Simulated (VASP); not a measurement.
# BaO (P4/nmm) in VASP: equation of state

Aim: energy against volume of BaO in PBE, for its equilibrium volume and stiffness.

Program: VASP 6.6.1. These are calculated values, not measurements. Logs are shortened: lines on timing, memory, paths and dates and some standing lists are left out, and cuts for length are marked.

## (1) The crystal as given

Symmetry: P4/nmm, No. 129, tetragonal system. Conventional cell: a = 4.759 Å, b = 4.759 Å, c = 3.951 Å, α = 90.00°, β = 90.00°, γ = 90.00°. Ba (site symmetry 4mm) is surrounded by 4 O at 2.61 Å. Around O (site symmetry -4m2) lie 4 Ba at 2.61 Å.

The cell comes from a database or a generator and needn't be the stable form of this composition.

## (2) Equation of state, PBE, 21.03 Å³/atom (volume scaled by 0.94)

Input file INCAR:

```
SYSTEM = BaO
PREC = Accurate
ENCUT = 520
EDIFF = 1E-7
ISMEAR = -1
SIGMA = 0.05
LREAL = .False.
LASPH = .True.
NELM = 60
ALGO = Normal
ISIF = 2
LWAVE = .False.
LCHARG = .False.
GGA = PE
NBANDS = 24
```

Input file KPOINTS:

```
regular mesh
0
Gamma
  6 6 7
  0 0 0
```

Input file POSCAR:

```
BaO
1.0
    4.6620628616      0.0000000000      0.0000000000
    0.0000000000      4.6620628616      0.0000000000
    0.0000000000      0.0000000000      3.8706944278
Ba O
2 2
Direct
    0.5000000000      0.0000000000      0.7275400000
    0.0000000000      0.5000000000      0.2724600000
    0.0000000000      0.0000000000      0.0000000000
    0.5000000000      0.5000000000      0.0000000000
```

Potentials or basis: VASP PAW PBE potentials, release 64 (Ba_sv, O).

Run with:

```console
cat potpaw_PBE.64/Ba_sv/POTCAR potpaw_PBE.64/O/POTCAR > POTCAR
mpirun -np 1 vasp_std > vasp.out
```

OUTCAR:

```text
SYSTEM = BaO
   PREC = Accurate
   ENCUT = 520
   EDIFF = 1E-7
   ISMEAR = -1
   LREAL = .False.
   LASPH = .True.
   NELM = 60
   ISIF = 2
   GGA = PE

 ion  position               nearest neighbor table
   1  0.500  0.000  0.728-   3 2.56   4 2.56   4 2.56   3 2.56   2 3.74   2 3.74   2 3.74   2 3.74
                             2 3.91   2 3.91   2 3.91   2 3.91
   2  0.000  0.500  0.272-   3 2.56   4 2.56   3 2.56   4 2.56   1 3.74   1 3.74   1 3.74   1 3.74
                             1 3.91   1 3.91   1 3.91   1 3.91
   3  0.000  0.000  0.000-   1 2.56   2 2.56   2 2.56   1 2.56
   4  0.500  0.500  0.000-   1 2.56   2 2.56   1 2.56   2 2.56

  LATTYP: Found a simple tetragonal cell.
 ALAT       =     4.6620628616
 C/A-ratio  =     0.8302535900

  Lattice vectors:

 A1 = (   4.6620628616,   0.0000000000,   0.0000000000)
 A2 = (   0.0000000000,   4.6620628616,   0.0000000000)
 A3 = (   0.0000000000,   0.0000000000,   3.8706944278)

Analysis of symmetry for initial positions (statically):
=====================================================================
 Subroutine PRICEL returns:
 Original cell was already a primitive cell.

 Routine SETGRP: Setting up the symmetry group for a
 simple tetragonal supercell.

 Subroutine GETGRP returns: Found 16 space group operations
 (whereof  8 operations were pure point group operations)
 out of a pool of 16 trial point group operations.

The static configuration has the point symmetry D_2d.
 The point group associated with its full space group is D_4h.

Analysis of symmetry for dynamics (positions and initial velocities):
=====================================================================
 Subroutine PRICEL returns:
 Original cell was already a primitive cell.

 Routine SETGRP: Setting up the symmetry group for a
 simple tetragonal supercell.

 Subroutine GETGRP returns: Found 16 space group operations
 (whereof  8 operations were pure point group operations)
 out of a pool of 16 trial point group operations.

The dynamic configuration has the point symmetry D_2d.
 The point group associated with its full space group is D_4h.

 Subroutine INISYM returns: Found 16 space group operations
 (whereof  8 operations are pure point group operations),
 and found     1 'primitive' translations

----------------------------------------------------------------------------------------

                                     Primitive cell

  volume of cell :      84.1289

  direct lattice vectors                    reciprocal lattice vectors
     4.662062862  0.000000000  0.000000000     0.214497322  0.000000000  0.000000000
     0.000000000  4.662062862  0.000000000     0.000000000  0.214497322  0.000000000
     0.000000000  0.000000000  3.870694428     0.000000000  0.000000000  0.258351575

  length of vectors
     4.662062862  4.662062862  3.870694428     0.214497322  0.214497322  0.258351575

  position of ions in fractional coordinates (direct lattice)
     0.500000000  0.000000000  0.727540000
     0.000000000  0.500000000  0.272460000
     0.000000000  0.000000000  0.000000000
     0.500000000  0.500000000  0.000000000

  ion indices of the primitive-cell ions
   primitive index   ion index
                 1           1
                 2           2
                 3           3
                 4           4

----------------------------------------------------------------------------------------

 KPOINTS: regular mesh

Automatic generation of k-mesh.
 Grid dimensions read from file:
 generate k-points for:    6    6    7

 Generating k-lattice:

  Cartesian coordinates                     Fractional coordinates (reciprocal lattice)
     0.035749554  0.000000000  0.000000000     0.166666667  0.000000000  0.000000000
     0.000000000  0.035749554  0.000000000     0.000000000  0.166666667  0.000000000
     0.000000000  0.000000000  0.036907368     0.000000000  0.000000000  0.142857143

  Length of vectors
     0.035749554  0.035749554  0.036907368

  Shift w.r.t. Gamma in fractional coordinates (k-lattice)
     0.000000000  0.000000000  0.000000000

 Subroutine IBZKPT returns following result:
 ===========================================

 Found     40 irreducible k-points:

 Following reciprocal coordinates:
            Coordinates               Weight
  0.000000  0.000000  0.000000      1.000000
  0.166667  0.000000  0.000000      4.000000
  0.333333  0.000000  0.000000      4.000000
  0.500000  0.000000  0.000000      2.000000
  0.166667  0.166667  0.000000      4.000000
  0.333333  0.166667  0.000000      8.000000
[... 32 lines left out ...]
  0.500000  0.333333  0.428571      8.000000
  0.500000  0.500000  0.428571      2.000000
   k-points           NKPTS =     40   k-points in BZ     NKDIM =     40   number of bands    NBANDS=     24
   number of dos      NEDOS =    301   number of ions     NIONS =      4
   total plane-waves  NPLWV =  38880
   dimension x,y,z NGX =    36 NGY =   36 NGZ =   30
[... 26 lines left out ...]
   NUPDOWN=      -1.0000    fix difference up-down
   EMIN   =  10.00;   EMAX   =-10.00  energy-range for DOS
   EFERMI =   0.00;   METHOD = LEGACY
   ISMEAR =    -1;   SIGMA  =   0.05  broadening in eV -4-tet -1-fermi 0-gaus
   EFERMI_NEDOS =   21; number of points for ismear=-14 and -15
   IALGO  =     38    algorithm
   IMIX   =      4    mixing-type and parameters
     AMIX     =   0.40;   BMIX     =  1.00
     AMIX_MAG =   1.60;   BMIX_MAG =  1.00
  volume/ion in A,a.u.               =      21.03       141.93
  Fermi-wavevector in a.u.,A,eV,Ry     =   1.186160  2.241517 19.143050  1.406974
  Thomas-Fermi vector in A             =   2.322338
   LORBIT       =      0    0 simple, 1 ext, 2 COOP (PROOUT), +10 PAW based schemes
   GGA     = PE    functional components
   LHFCALC =     F    Hartree Fock is set to
   AEXX    =    0.0000 exact exchange contribution
   IVDW    =     0    specifies the selected vdW correction
   LEPSILON=     F    determine dielectric tensor
   LRPA    =     F    only Hartree local field effects (RPA)
 non-spin polarized calculation
  energy-cutoff  :      520.00
  volume of cell :       84.13
 maximum number of plane-waves:      2291
 NGX is ok and might be reduce to    36
   NGX = 17   NGY = 17   NGZ = 15

 number of electron      32.0000012 magnetization

 Free energy of the ion-electron system (eV)
  ---------------------------------------------------
  ext. energy  EPLUGINS =         0.00000000
  ---------------------------------------------------
  free energy    TOTEN  =       -23.01362027 eV

  energy without entropy =      -23.01362027  energy(sigma->0) =      -23.01362027

 E-fermi :   2.9547     XC(G=0):  -9.6582

 val. band max:        1.8069284485   @ k =   0.1667   0.1667   0.0000
 cond. band min:       4.8874070525   @ k =   0.0000   0.0000   0.0000
 fundamental gap:      3.0804786040
 Fermi energy:         2.9547109114

 k-point     1 :       0.0000    0.0000    0.0000
  band No.  band energies     occupation
      1     -24.0301      2.00000
      2     -23.5778      2.00000
      3     -13.5254      2.00000
      4     -13.4293      2.00000
      5      -9.7829      2.00000
      6      -9.7829      2.00000
[... 16 lines left out ...]
     23       8.8514      0.00000
     24      10.9356      0.00000

 k-point     2 :       0.1667    0.0000    0.0000
  band No.  band energies     occupation
      1     -23.9955      2.00000
      2     -23.6029      2.00000
      3     -13.6005      2.00000
      4     -13.5552      2.00000
      5      -9.7065      2.00000
      6      -9.5004      2.00000
[... 16 lines left out ...]
     23       8.8660      0.00000
     24      10.9025      0.00000

 k-point     3 :       0.3333    0.0000    0.0000
  band No.  band energies     occupation
      1     -23.9036      2.00000
      2     -23.6758      2.00000
      3     -13.7637      2.00000
      4     -13.7551      2.00000
      5      -9.4926      2.00000
      6      -9.0331      2.00000
[... 16 lines left out ...]
     23       9.3926      0.00000
     24      10.8643      0.00000
[... 946 lines left out ...]
 k-point    39 :       0.5000    0.3333    0.4286
  band No.  band energies     occupation
      1     -23.6834      2.00000
      2     -23.6834      2.00000
      3     -13.9864      2.00000
      4     -13.9864      2.00000
      5      -9.7741      2.00000
      6      -9.7741      2.00000
[... 16 lines left out ...]
     23      10.5761      0.00000
     24      10.5762      0.00000

 k-point    40 :       0.5000    0.5000    0.4286
  band No.  band energies     occupation
      1     -23.6772      2.00000
      2     -23.6772      2.00000
      3     -14.0313      2.00000
      4     -14.0313      2.00000
      5      -9.7268      2.00000
      6      -9.7268      2.00000
[... 16 lines left out ...]
     23      10.5324      0.00000
     24      10.5336      0.00000

------------------------ aborting loop because EDIFF is reached ----------------------------------------

  FORCE on cell =-STRESS in cart. coord.  units (eV):
  Direction    XX          YY          ZZ          XY          YZ          ZX
  --------------------------------------------------------------------------------------
  -------------------------------------------------------------------------------------
  Total        2.6414370      2.6414370      1.7666191      0.0000000      0.0000000      0.0000000
  in kB       50.3043691     50.3043691     33.6440580      0.0000000      0.0000000      0.0000000
  external PRESSURE =      44.7509321 kB  Pullay stress =       0.0000000 kB

 VOLUME and BASIS-vectors are now :
 -----------------------------------------------------------------------------
  energy-cutoff  :      520.00
  volume of cell :       84.13
      direct lattice vectors                 reciprocal lattice vectors
     4.662062862  0.000000000  0.000000000     0.214497322  0.000000000  0.000000000
     0.000000000  4.662062862  0.000000000     0.000000000  0.214497322  0.000000000
     0.000000000  0.000000000  3.870694428     0.000000000  0.000000000  0.258351575

 POSITION                                       TOTAL-FORCE (eV/Angst)
 -----------------------------------------------------------------------------------
      2.33103      0.00000      2.81609        -0.000000     -0.000000     -0.476073
      0.00000      2.33103      1.05461         0.000000     -0.000000      0.476073
      0.00000      0.00000      0.00000        -0.000000     -0.000000      0.000000
      2.33103      2.33103      0.00000        -0.000000      0.000000      0.000000
 -----------------------------------------------------------------------------------
    total drift:                                0.000000      0.000000      0.000000

  FREE ENERGIE OF THE ION-ELECTRON SYSTEM (eV)
  ---------------------------------------------------
  free  energy   TOTEN  =       -23.0136202698 eV

  energy  without entropy=      -23.0136202698  energy(sigma->0) =      -23.01362027
```

Wall time 43 s (1 thread of Intel Xeon 6975P-C (Granite Rapids), shared host); peak memory 0.21 GiB.

Results:

```yaml
Free_energy: -23.0136 eV
Pressure: 4.5 GPa
Largest_force: 0.476 eV/Å
Band_gap_on_the_k_mesh: 3.08 eV, indirect (least direct gap 3.16 eV)
```

Caveat: spin-orbit coupling is left out, which moves the levels of the heavy elements; an odd mesh through Γ misses points on the zone boundary, where band edges often lie.

## (3) Equation of state, PBE, 21.48 Å³/atom (volume scaled by 0.96)

Input file INCAR:

```
  PREC = Accurate
  ENCUT = 520
  EDIFF = 1E-7
  ISMEAR = -1
  SIGMA = 0.05
  LREAL = False
  LASPH = True
  NELM = 100
  ALGO = Normal
  ISIF = 2
  LWAVE = False
  LCHARG = False
  GGA = PE
  NBANDS = 24
```

Input file KPOINTS:

```
regular mesh
0
Gamma
  6 6 7
```

Input file POSCAR:

```
BaO
1.0
    4.6948953719      0.0000000000      0.0000000000
    0.0000000000      4.6948953719      0.0000000000
    0.0000000000      0.0000000000      3.8979537374
Ba O
2 2
Direct
    0.5000000000      0.0000000000      0.7275400000
    0.0000000000      0.5000000000      0.2724600000
    0.0000000000      0.0000000000      0.0000000000
    0.5000000000      0.5000000000      0.0000000000
```

Potentials or basis: VASP PAW PBE potentials, release 64 (Ba_sv, O).

Run with:

```console
cat potpaw_PBE.64/Ba_sv/POTCAR potpaw_PBE.64/O/POTCAR > POTCAR
mpirun -np 1 vasp_std > vasp.out
```

Wall time 39 s (1 thread of Intel Xeon 6975P-C (Granite Rapids), shared host); peak memory 0.21 GiB.

The run converged. Its results:

```
Free energy            : -23.0552 eV
Pressure               : 2.8 GPa
Largest force          : 0.302 eV/Å
Band gap on the k mesh : 2.97 eV, indirect (least direct gap 3.04 eV)
```

Caveat: spin-orbit coupling is left out, which moves the levels of the heavy elements; an odd mesh through Γ misses points on the zone boundary, where band edges often lie.

## (4) Equation of state, PBE, 21.93 Å³/atom (volume scaled by 0.98)

Input file INCAR:

```
SYSTEM = BaO
ALGO = Normal ; EDIFF = 1E-7
ENCUT = 520 ; GGA = PE
ISIF = 2 ; ISMEAR = -1
LASPH = .TRUE. ; LCHARG = .FALSE.
LREAL = .FALSE. ; LWAVE = .FALSE.
NBANDS = 24 ; NELM = 80
PREC = Accurate ; SIGMA = 0.05
```

Input file KPOINTS:

```
k-points
0
G
  6 6 7
  0 0 0
```

Input file POSCAR:

```
BaO
1.0
    4.7272749839      0.0000000000      0.0000000000
    0.0000000000      4.7272749839      0.0000000000
    0.0000000000      0.0000000000      3.9248370264
Ba O
2 2
Direct
    0.5000000000      0.0000000000      0.7275400000
    0.0000000000      0.5000000000      0.2724600000
    0.0000000000      0.0000000000      0.0000000000
    0.5000000000      0.5000000000      0.0000000000
```

Run with:

```console
cat potpaw_PBE.64/Ba_sv/POTCAR potpaw_PBE.64/O/POTCAR > POTCAR
mpirun -np 1 vasp_std > vasp.out
```

Run time: 52 s. Hardware: 1 thread of Intel Xeon 6975P-C (Granite Rapids), shared host; peak memory 0.21 GiB.

Results (log left out):

```
Free energy            : -23.0794 eV
Pressure               : 1.4 GPa
Largest force          : 0.142 eV/Å
Band gap on the k mesh : 2.86 eV, indirect (least direct gap 2.93 eV)
```

Caveat: spin-orbit coupling is left out, which moves the levels of the heavy elements; an odd mesh through Γ misses points on the zone boundary, where band edges often lie.

## (5) Equation of state, PBE, 22.82 Å³/atom (volume scaled by 1.02)

Input file INCAR:

```
PREC     = Accurate       # precision mode
ENCUT    = 520            # plane-wave cutoff, eV
EDIFF    = 1E-7           # SCF threshold, eV
ISMEAR   = -1             # smearing method
SIGMA    = 0.05           # smearing width, eV
LREAL    = F              # projectors in reciprocal space
LASPH    = T              # aspherical terms in the spheres
NELM     = 60             # most SCF steps
ALGO     = Normal         # electronic algorithm
ISIF     = 2              # what is computed and relaxed
LWAVE    = F              # write WAVECAR
LCHARG   = F              # write CHGCAR
GGA      = PE             # functional
NBANDS   = 24             # bands
```

Input file KPOINTS:

```
regular mesh
0
Gamma
  6 6 7
```

Input file POSCAR:

```
BaO
1.0
    4.7907359119      0.0000000000      0.0000000000
    0.0000000000      4.7907359119      0.0000000000
    0.0000000000      0.0000000000      3.9775256898
Ba O
2 2
Direct
    0.5000000000      0.0000000000      0.7275400000
    0.0000000000      0.5000000000      0.2724600000
    0.0000000000      0.0000000000      0.0000000000
    0.5000000000      0.5000000000      0.0000000000
```

Run with:

```console
cat potpaw_PBE.64/Ba_sv/POTCAR potpaw_PBE.64/O/POTCAR > POTCAR
mpirun -np 1 vasp_std > vasp.out
```

Run time: 46 s. Hardware: 1 thread of Intel Xeon 6975P-C (Granite Rapids), shared host; peak memory 0.22 GiB.

Results (log left out):

```
Free energy            : -23.0824 eV
Pressure               : -1.2 GPa
Largest force          : 0.142 eV/Å
Band gap on the k mesh : 2.65 eV, indirect (least direct gap 2.72 eV)
```

Caveat: spin-orbit coupling is left out, which moves the levels of the heavy elements; an odd mesh through Γ misses points on the zone boundary, where band edges often lie.

## (6) Equation of state, PBE, 23.27 Å³/atom (volume scaled by 1.04)

Input file INCAR:

```
SYSTEM = BaO
PREC     = Accurate       ! precision mode
ENCUT    = 520            ! plane-wave cutoff, eV
EDIFF    = 1E-7           ! SCF threshold, eV
ISMEAR   = -1             ! smearing method
SIGMA    = 0.05           ! smearing width, eV
LREAL    = .FALSE.        ! projectors in reciprocal space
LASPH    = .TRUE.         ! aspherical terms in the spheres
NELM     = 100            ! most SCF steps
ALGO     = Normal         ! electronic algorithm
ISIF     = 2              ! what is computed and relaxed
LWAVE    = .FALSE.        ! write WAVECAR
LCHARG   = .FALSE.        ! write CHGCAR
GGA      = PE             ! functional
NBANDS   = 24             ! bands
```

Input file KPOINTS:

```
regular mesh
0
G
  6 6 7
  0 0 0
```

Input file POSCAR:

```
BaO
1.0
    4.8218454584      0.0000000000      0.0000000000
    0.0000000000      4.8218454584      0.0000000000
    0.0000000000      0.0000000000      4.0033545024
Ba O
2 2
Direct
    0.5000000000      0.0000000000      0.7275400000
    0.0000000000      0.5000000000      0.2724600000
    0.0000000000      0.0000000000      0.0000000000
    0.5000000000      0.5000000000      0.0000000000
```

Potentials or basis: VASP PAW PBE potentials, release 64 (Ba_sv, O).

Run with:

```console
cat potpaw_PBE.64/Ba_sv/POTCAR potpaw_PBE.64/O/POTCAR > POTCAR
mpirun -np 1 vasp_std > vasp.out
```

Run time: 41 s. Hardware: 1 thread of Intel Xeon 6975P-C (Granite Rapids), shared host; peak memory 0.22 GiB.

The run converged. Its results:

| Item | Value |
| --- | --- |
| Free energy | -23.0644 eV |
| Pressure | -2.2 GPa |
| Largest force | 0.268 eV/Å |
| Band gap on the k mesh | 2.55 eV, indirect (least direct gap 2.62 eV) |

Caveat: spin-orbit coupling is left out, which moves the levels of the heavy elements; an odd mesh through Γ misses points on the zone boundary, where band edges often lie.

## (7) Equation of state, PBE, 23.72 Å³/atom (volume scaled by 1.06)

Input file INCAR:

```
SYSTEM = BaO
PREC = Accurate
ENCUT = 520
EDIFF = 1E-7
ISMEAR = -1
SIGMA = 0.05
LREAL = .FALSE.
LASPH = .TRUE.
NELM = 80
ALGO = Normal
ISIF = 2
LWAVE = .FALSE.
LCHARG = .FALSE.
GGA = PE
NBANDS = 24
```

KPOINTS is that of step 6.

Input file POSCAR:

```
BaO
1.0
    4.8525586779      0.0000000000      0.0000000000
    0.0000000000      4.8525586779      0.0000000000
    0.0000000000      0.0000000000      4.0288542632
Ba O
2 2
Direct
    0.5000000000      0.0000000000      0.7275400000
    0.0000000000      0.5000000000      0.2724600000
    0.0000000000      0.0000000000      0.0000000000
    0.5000000000      0.5000000000      0.0000000000
```

Run with:

```console
cat potpaw_PBE.64/Ba_sv/POTCAR potpaw_PBE.64/O/POTCAR > POTCAR
mpirun -np 1 vasp_std > vasp.out
```

It took 43 s on 1 thread of Intel Xeon 6975P-C (Granite Rapids), shared host; peak memory 0.22 GiB.

The run converged. Its results:

```yaml
Free_energy: -23.0351 eV
Pressure: -3.2 GPa
Largest_force: 0.385 eV/Å
Band_gap_on_the_k_mesh: 2.46 eV, indirect (least direct gap 2.52 eV)
```

Caveat: spin-orbit coupling is left out, which moves the levels of the heavy elements; an odd mesh through Γ misses points on the zone boundary, where band edges often lie.

## (8) Equation of state, PBE

This step only gathers the single runs of the series.

Results:

```
Equilibrium volume                        : 22.42 Å³/atom
Bulk modulus at fixed shape and positions : 62 GPa
Pressure derivative of the bulk modulus   : 4.5
```

Energy against volume, from the lowest point:
```tsv
volume (Å³/atom)	energy (meV/atom)
21.032	18.57
21.480	8.17
21.927	2.12
22.375	0.00
22.822	1.36
23.270	5.88
23.717	13.19
```

Caveat: the cell was scaled at fixed shape and fractional positions, which overstates the stiffness of a crystal with free parameters, most of all of layers and chains.
